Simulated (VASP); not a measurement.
MnPd:

```xyz
4
Lattice="0.0000 3.1101 3.1101 3.1101 0.0000 3.1101 3.1101 3.1101 0.0000" Properties=species:S:1:pos:R:3 pbc="T T T"
Pd    1.5551    1.5551    1.5551
Pd    4.6652    4.6652    4.6652
Mn    0.0000    0.0000    0.0000
Mn    3.1101    3.1101    3.1101
```

The cell comes from a database or a generator and needn't be the stable form of this composition.

```yaml
Program: VASP 6.6.1
Task: relaxation of cell and atoms
Functional: PBEsol
Potentials_or_basis: VASP PAW PBE potentials, release 64 (Pd, Mn)
Cutoff: 580 eV
k_mesh: 7 × 7 × 7
Occupations: gaussian, width 0.05 eV
Spin: collinear spin, antiferromagnetic start
Starting_moments: "[0.0, 0.0, 4.0, -4.0] μB"
```

At the start: pressure -7.7 GPa; volume 15.04 Å³/atom.

**Question.** Where does the relaxation end?

**Answer.** Over 4 steps the energy falls by 22.5 meV/atom and the volume is 14.15 Å³/atom (-5.9 %); space group Pm-3m (No. 221, to 0.05 Å); moment 0.00 μB per cell.

The path:
| step | energy change (eV) | largest force (eV/Å) | pressure (GPa) | volume (Å³) |
| --- | --- | --- | --- | --- |
| 1 | 0.0000 | 0.0000 | -7.74 | 60.17 |
| 2 | -0.0889 | 0.0000 | -0.94 | 56.98 |
| 3 | -0.0899 | 0.0000 | 0.10 | 56.57 |
| 4 | -0.0900 | 0.0000 | 0.00 | 56.61 |

Final structure:
```xyz
4
Lattice="0.0000 3.0476 3.0476 3.0476 0.0000 3.0476 3.0476 3.0476 0.0000" Properties=species:S:1:pos:R:3 pbc="T T T"
Pd    1.5238    1.5238    1.5238
Pd    4.5713    4.5713    4.5713
Mn    0.0000    0.0000    0.0000
Mn    3.0476    3.0476    3.0476
```

Caveat: the PAW data sets were made with another functional, which shifts forces and pressure a little.

Timing: the PBEsol cell relaxation behind this (4 atoms in its input) took 18 min (wall time) on one MPI rank of AMD EPYC 7571. The host was shared, so the time is rough.
